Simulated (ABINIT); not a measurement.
# CeO2 (Fm-3m) in ABINIT: a series of runs, part 3 of 3

ABINIT 10.8.3 (patched build).

## 4. Single point, PBE, collinear spin, ferromagnetic start

The input, run.abi:

```
# Pseudopotentials
pp_dirpath "./"
pseudos "Ce.GGA_PBE-JTH.xml, O.GGA_PBE-JTH.xml"

# Structure
acell 3*1.0
rprim
     0.0000000000     5.1091580368     5.1091580368
     5.1091580368     0.0000000000     5.1091580368
     5.1091580368     5.1091580368     0.0000000000
ntypat 2
znucl 58 8
natom 3
typat 1 2 2
xcart
     0.0000000000     0.0000000000     0.0000000000
     4.0554750000     4.0554750000     4.0554750000
     1.3518250000     1.3518250000     1.3518250000 Angstrom

# Plane-wave basis
ecut 680.284656 eV
pawecutdg 47.0

# k points
kptopt 1
ngkpt 4 4 4
nshiftk 1
shiftk 0.0 0.0 0.0

# Exchange and correlation
ixc 11

# Bands and occupations
nband 20
occopt 3
tsmear 0.05 eV

# Spin
nsppol 2
spinat
     0.0000000000     0.0000000000     1.0000000000
     0.0000000000     0.0000000000     0.0000000000
     0.0000000000     0.0000000000     0.0000000000

# SCF cycle
nstep 100
tolvrs 1.0e-9

# Output
iomode 3
prtwf 0
prtden 0
prteig 0
prtebands 0
prtvol 2
```

Potentials or basis: JTH PAW PBE v2.0.

Command:

```bash
$ abinit run.abi > log 2>&1
```

It converged, with:

- Free energy: -1953.8773 eV
- Pressure: 8.8 GPa
- Band gap on the k mesh: 1.95 eV, indirect (least direct gap 2.06 eV)
- Net moment: 0.00 μB per cell
- Valence electrons inside the program's atomic spheres: Ce 9.03; O 4.56

Levels at points of the mesh, in eV from the valence-band top:
Spin up:
```csv
k point,band 9,band 10,band 11,band 12,band 13,band 14,band 15,band 16
"(0.00, 0.00, 0.00)",-3.91,-0.60,-0.60,-0.60,2.28,2.28,2.28,2.53
"(0.50, 0.00, 0.00)",-1.26,-1.23,-0.78,-0.78,1.95,2.14,2.14,2.29
"(0.50, 0.50, 0.00)",-1.18,-0.82,-0.82,-0.60,1.99,2.09,2.09,2.26
```
Spin down:
| k point | band 8 | band 9 | band 10 | band 11 | band 12 | band 13 | band 14 | band 15 | band 16 | band 17 |
| --- | --- | --- | --- | --- | --- | --- | --- | --- | --- | --- |
| (0.00, 0.00, 0.00) | -3.91 | -3.91 | -0.60 | -0.60 | -0.60 | 2.28 | 2.28 | 2.28 | 2.53 | 2.95 |
| (0.50, 0.00, 0.00) | -3.02 | -1.26 | -1.23 | -0.78 | -0.78 | 1.95 | 2.14 | 2.14 | 2.29 | 2.79 |
| (0.50, 0.50, 0.00) | -1.18 | -1.18 | -0.82 | -0.82 | -0.60 | 1.99 | 2.09 | 2.09 | 2.26 | 2.60 |

Caveat: the k mesh is coarse (spacing up to 0.50 Å⁻¹), so the values aren't converged; the magnetic or orbital state may not be the lowest; small starting moments can end in a higher magnetic state in this program; spin-orbit coupling is left out, which moves the levels of the heavy elements; without U or exact exchange the f levels are misplaced, which can shift volumes.

## 5. Single point, PBEsol, collinear spin, ferromagnetic start

The input, run.abi:

```
# Pseudopotentials
pp_dirpath "./"
pseudos "Ce.GGA_PBE-JTH.xml, O.GGA_PBE-JTH.xml"

# Structure
acell 3.8235384979 3.8235384979 3.8235384979 Angstrom
rprim
     0.0000000000     0.7071067812     0.7071067812
     0.7071067812     0.0000000000     0.7071067812
     0.7071067812     0.7071067812     0.0000000000
ntypat 2
znucl 58 8
natom 3
typat 1 2 2
xred
     0.0000000000     0.0000000000     0.0000000000
     0.7500000000     0.7500000000     0.7500000000
     0.2500000000     0.2500000000     0.2500000000

# Plane-wave basis
ecut 680.284656 eV
pawecutdg 47.0

# k points
kptopt 1
ngkpt 7 7 7
nshiftk 1
shiftk 0.0 0.0 0.0

# Exchange and correlation
ixc -116133

# Bands and occupations
nband 20
occopt 3
tsmear 0.00183747

# Spin
nsppol 2
spinat
     0.0000000000     0.0000000000     1.0000000000
     0.0000000000     0.0000000000     0.0000000000
     0.0000000000     0.0000000000     0.0000000000

# SCF cycle
nstep 100
tolvrs 1.0e-9

# Output
iomode 3
prtwf 0
prtden 0
prteig 0
prtebands 0
enunit 2
```

Command:

```bash
$ abinit run.abi > log 2>&1
```

The run converged. Its results:

* Free energy: -1951.8405 eV
* Pressure: 2.0 GPa
* Band gap on the k mesh: 1.98 eV, indirect (least direct gap 2.04 eV)
* Net moment: 0.00 μB per cell
* Valence electrons inside the program's atomic spheres: Ce 9.03; O 4.53

Levels at points of the mesh, in eV from the valence-band top:
Spin up:
```tsv
k point	band 10	band 11	band 12	band 13	band 14	band 15
(0.00, 0.00, 0.00)	-0.61	-0.61	-0.61	2.28	2.28	2.28
```
Spin down:
| k point | band 10 | band 11 | band 12 | band 13 | band 14 | band 15 |
| --- | --- | --- | --- | --- | --- | --- |
| (0.00, 0.00, 0.00) | -0.61 | -0.61 | -0.61 | 2.28 | 2.28 | 2.28 |

Caveat: the magnetic or orbital state may not be the lowest; small starting moments can end in a higher magnetic state in this program; the PAW data sets were made with another functional, which shifts forces and pressure a little; spin-orbit coupling is left out, which moves the levels of the heavy elements; an odd mesh through Γ misses points on the zone boundary, where band edges often lie; without U or exact exchange the f levels are misplaced, which can shift volumes.

## 6. Single point, PBE, collinear spin, ferromagnetic start

The input, run.abi:

```
pp_dirpath "./"
pseudos "Ce.GGA_PBE-JTH.xml, O.GGA_PBE-JTH.xml"

acell 3*1.0
rprim
     0.0000000000     5.1091580368     5.1091580368
     5.1091580368     0.0000000000     5.1091580368
     5.1091580368     5.1091580368     0.0000000000
ntypat 2
znucl 58 8
natom 3
typat 1 2 2
xcart
     0.0000000000     0.0000000000     0.0000000000
     7.6637370553     7.6637370553     7.6637370553
     2.5545790184     2.5545790184     2.5545790184

ecut 25.0
pawecutdg 47.0

kptopt 1
ngkpt 7 7 7
nshiftk 1
shiftk 0.0 0.0 0.0

ixc 11

nband 20
occopt 3
tsmear 0.05 eV

nsppol 2
spinat
     0.0000000000     0.0000000000     1.0000000000
     0.0000000000     0.0000000000     0.0000000000
     0.0000000000     0.0000000000     0.0000000000

nstep 100
tolvrs 1.0e-9

iomode 3
prtwf 0
prtden 0
prteig 0
prtebands 0
```

Potentials or basis: JTH PAW PBE v2.0.

Command:

```bash
$ abinit run.abi > log 2>&1
```

It converged, with:

* Free energy: -1953.8776 eV
* Pressure: 8.8 GPa
* Band gap on the k mesh: 1.98 eV, indirect (least direct gap 2.03 eV)
* Net moment: 0.00 μB per cell
* Valence electrons inside the program's atomic spheres: Ce 9.03; O 4.56

Levels at points of the mesh, in eV from the valence-band top:
Spin up:
```csv
k point,band 8,band 9,band 10,band 11,band 12,band 13,band 14,band 15,band 16,band 17
"(0.00, 0.00, 0.00)",-3.90,-3.90,-0.60,-0.60,-0.60,2.28,2.28,2.28,2.53,2.95
```
Spin down:
| k point | band 9 | band 10 | band 11 | band 12 | band 13 | band 14 | band 15 | band 16 |
| --- | --- | --- | --- | --- | --- | --- | --- | --- |
| (0.00, 0.00, 0.00) | -3.90 | -0.60 | -0.60 | -0.60 | 2.28 | 2.28 | 2.28 | 2.53 |

Caveat: the magnetic or orbital state may not be the lowest; small starting moments can end in a higher magnetic state in this program; spin-orbit coupling is left out, which moves the levels of the heavy elements; an odd mesh through Γ misses points on the zone boundary, where band edges often lie; without U or exact exchange the f levels are misplaced, which can shift volumes.

## 7. Single point, LDA, collinear spin, ferromagnetic start

The input, run.abi:

```
# Pseudopotentials
pp_dirpath "./"
pseudos "Ce.LDA_PW-JTH.xml, O.LDA_PW-JTH.xml"

# Structure
acell 7.225440588 7.225440588 7.225440588
rprim
     0.0000000000     0.7071067812     0.7071067812
     0.7071067812     0.0000000000     0.7071067812
     0.7071067812     0.7071067812     0.0000000000
ntypat 2
znucl 58 8
natom 3
typat 1 2 2
xred
     0.0000000000     0.0000000000     0.0000000000
     0.7500000000     0.7500000000     0.7500000000
     0.2500000000     0.2500000000     0.2500000000

# Plane-wave basis
ecut 25.0
pawecutdg 47.0

# k points
kptopt 1
ngkpt 7 7 7
nshiftk 1
shiftk 0.0 0.0 0.0

# Exchange and correlation
ixc 7

# Bands and occupations
nband 20
occopt 3
tsmear 0.05 eV

# Spin
nsppol 2
spinat
     0.0000000000     0.0000000000     1.0000000000
     0.0000000000     0.0000000000     0.0000000000
     0.0000000000     0.0000000000     0.0000000000

# SCF cycle
nstep 100
tolvrs 1.0e-9

# Output
iomode 3
prtwf 0
prteig 0
prtebands 0
enunit 2
prtden 1
prtvha 1
prtvclmb 1
prtpot 1
```

Potentials or basis: JTH PAW LDA v2.0.

Command:

```bash
$ abinit run.abi > log 2>&1
```

The run converged. Its results:

```yaml
Free_energy: -1959.6519 eV
Pressure: -2.3 GPa
Band_gap_on_the_k_mesh: 1.94 eV, indirect (least direct gap 1.99 eV)
Net_moment: 0.00 μB per cell
Valence_electrons_inside_the_program's_atomic_spheres: Ce 9.03; O 4.53
```

Levels at points of the mesh, in eV from the valence-band top:
Spin up:
| k point | band 9 | band 10 | band 11 | band 12 | band 13 | band 14 | band 15 | band 16 |
| --- | --- | --- | --- | --- | --- | --- | --- | --- |
| (0.00, 0.00, 0.00) | -3.96 | -0.62 | -0.62 | -0.62 | 2.22 | 2.22 | 2.22 | 2.51 |
Spin down:
```csv
k point,band 10,band 11,band 12,band 13,band 14,band 15
"(0.00, 0.00, 0.00)",-0.62,-0.62,-0.62,2.22,2.22,2.22
```

Caveat: the magnetic or orbital state may not be the lowest; small starting moments can end in a higher magnetic state in this program; spin-orbit coupling is left out, which moves the levels of the heavy elements; an odd mesh through Γ misses points on the zone boundary, where band edges often lie; without U or exact exchange the f levels are misplaced, which can shift volumes.

## 8. Summary

```csv
level,potentials or basis,k mesh,mesh quality,gap on the mesh (eV),pressure (GPa),moment (μB)
LDA,JTH PAW LDA v2.0,5 × 5 × 5,not flagged,2.06,-2.3,0.00
LDA,JTH PAW LDA v2.0,4 × 4 × 4,coarse,1.91,-2.3,0.00
PBE,JTH PAW PBE v2.0,4 × 4 × 4,coarse,1.95,8.8,0.00
PBEsol,JTH PAW PBE v2.0,7 × 7 × 7,not flagged,1.98,2.0,0.00
PBE,JTH PAW PBE v2.0,7 × 7 × 7,not flagged,1.98,8.8,0.00
LDA,JTH PAW LDA v2.0,7 × 7 × 7,not flagged,1.94,-2.3,0.00
```

Alike in all rows: task single point; spin collinear, ferromagnetic start; cell as given; cutoff (eV) 680; smearing fermi-dirac 0.05 eV.

Caveats: some runs use coarse meshes; the magnetic or orbital state may not be the lowest; small starting moments can end in a higher magnetic state in this program; spin-orbit coupling is left out, which moves the levels of the heavy elements; without U or exact exchange the f levels are misplaced, which can shift volumes; an odd mesh through Γ misses points on the zone boundary, where band edges often lie (some runs); the PAW data sets were made with another functional, which shifts forces and pressure a little (some runs).

Total energies depend on the potentials used, so only differences within one code and one set of settings carry meaning.
